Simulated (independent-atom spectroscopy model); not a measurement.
**X-ray fluorescence of LiAsSe₂**

Material: LiAsSe₂, density 4.579 g/cm³ (from a cell in the Crystallography Open Database). Simulated primary fluorescence of a thick homogeneous sample (Sherman equation, xraylib cascade cross sections); no secondary enhancement or detector response. Only a fixed set of main lines is modelled (Kα, Kβ; from Sc Lℓ, Lη, Lα, Lβ1-4,6,15, Lγ1-3; from Gd Mα and Mβ, which are rough), and Siegbahn partners within 80 eV are merged at their weighted mean. Lines under 1 keV or 0.3 % are left out.

Conditions: 30 keV photons, incidence 45°, take-off 45° from the surface.

```
energy (keV)  assignment  relative intensity  depth (μm)
      10.532    As Kα1,2                38.3          30
      11.208    Se Kα1,2               100.0          34
      11.724    As Kβ1,3                 6.8          36
      12.494    Se Kβ1,3                 8.6          19
      12.652      Se Kβ2                0.48          20
```

The depth is the 1/e sampling depth of each line in this geometry.

No peak is listed for Li: its lines are not excited, lie outside the range or fall under the cut.
